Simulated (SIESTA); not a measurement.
# ErSi2 under changes of volume

One of the cells (18.466 Å³/atom); the others are scaled copies at fixed shape and fractional positions:

```
Er Si
1.0
     4.07007    0.00000    0.00000
    -2.03504    3.52478    0.00000
     0.00000    0.00000    3.86153
Er Si
1 2
Cartesian
  0.0000 0.0000 0.0000
  0.0000 2.3499 1.9308
  2.0350 1.1749 1.9308
```

The cell comes from a database or a generator and needn't be the stable form of this composition.

```yaml
Program: SIESTA 5.4.2
Functional: LDA
Potentials_or_basis: PseudoDojo 0.4 standard with PseudoDojo 3+ lanthanides (4f in the core) (PBE and LDA files)
Basis: DZP (energy shift 0.003 Ry; two zetas on semicore shells)
Grid_cutoff: 800 Ry
Energy_shift: 0.003 Ry
k_mesh: 6 × 6 × 5
Occupations: fermi-dirac, width 0.05 eV
Spin: collinear spin, ferromagnetic start
Starting_moments: "[3.0, 0.0, 0.0] μB"
```

```tsv
volume (Å³/atom)	energy over the lowest point (meV/atom)	pressure (GPa)
17.358	0.00	1.0
17.727	0.19	-1.0
18.097	4.84	-2.9
18.466	13.85	-4.6
18.835	?	?
19.205	42.93	-7.6
19.574	62.04	-8.8
```

Task: What does the run at 18.835 Å³/atom give?

Result: Energy over the lowest point 26.72 meV/atom; pressure -6.2 GPa.

Worked out: A Birch-Murnaghan fit of order 3 (a polynomial in V^(-2/3)) to the other rows has its minimum at 17.54 Å³/atom with B0 = V·E''(V) = 103 GPa and B' = 4.2 at fixed shape and positions, which overstates the stiffness. It gives 26.66 meV/atom at 18.835 Å³/atom, against the run's 26.72, and -dE/dV = -6.3 GPa, against -6.2.

Energies are extrapolated to zero smearing.

Caveats: the magnetic or orbital state may not be the lowest; the potentials were made for another functional, which shifts forces and pressure; short orbitals over semicore shells can move pressures by several GPa; the basis of atomic orbitals isn't converged, which shifts pressures, moduli and gaps.

Timing: 7 timed runs behind this (LDA single point; inputs of 3 atoms) took 2.3 to 2.8 min of wall time each (median 2.6 min), on one thread of AMD EPYC 9R45 (Zen 5). Launch command of the longest: `siesta < ErSi2.fdf > ErSi2.out 2>&1`. The hosts were shared with other jobs, which can slow a run.
